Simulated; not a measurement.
**TaRu (Cmmm), a sublattice moved along a line**

Method: DFT PBEsol, scalar-relativistic, plane waves, PAW. Cutoff 420 eV, Γ-centred 18×18×12 k-points, Gaussian smearing of 0.15 eV. Spin–orbit coupling is left out, which can shift energies with elements as heavy as these. No spin polarisation. Energies are free energies at this smearing, counted from the undisturbed cell; pressure is positive in compression.

The starting cell (as given, not relaxed at this level; it stands at -8.7 GPa, and it needn't be the usual structure):

```
CELL_PARAMETERS angstrom
1.65412 -2.34161 0.00000
1.65412 2.34161 0.00000
0.00000 0.00000 4.16242
ATOMIC_POSITIONS crystal
Ta 0.50000 0.50000 0.50000
Ru 0.00000 0.00000 0.00000
```

Every Ta atom is moved by x along the Cartesian unit vector (0.707, 0.707, 0.000); the cell and all other atoms stay fixed. The cell is metallic on the mesh throughout. At -9 GPa the given cell is far from its own equilibrium, so these figures belong to a strongly strained crystal.

```
  x (Å)  ΔE (meV/cell) force along x on the moved atoms (eV/Å) pressure (GPa)
-0.3000              ?                                     1.08               ?
-0.1500           44.7                                     0.59            -7.9
 0.0000            0.0                                     0.00            -8.7
 0.2250           99.5                                    -0.86            -6.9
```

Give the withheld values.

ΔE (meV/cell) at x (Å) = -0.3000: 172.5; pressure (GPa) at x (Å) = -0.3000: -5.5.

Run times: 4 of the runs behind this (PBEsol single point; inputs of 2 atoms) took 24 to 46 s of wall time each, on one thread of Intel Xeon at 2.5 GHz (Skylake/Cascade Lake), where recorded. Launch command of the longest: `dft run input.yaml --threads 1 --pin off --max-ram 2560MiB --backend cpu --events-out ev --progress --plain --runs-dir out`. Some hosts were shared, and the program was a development build.
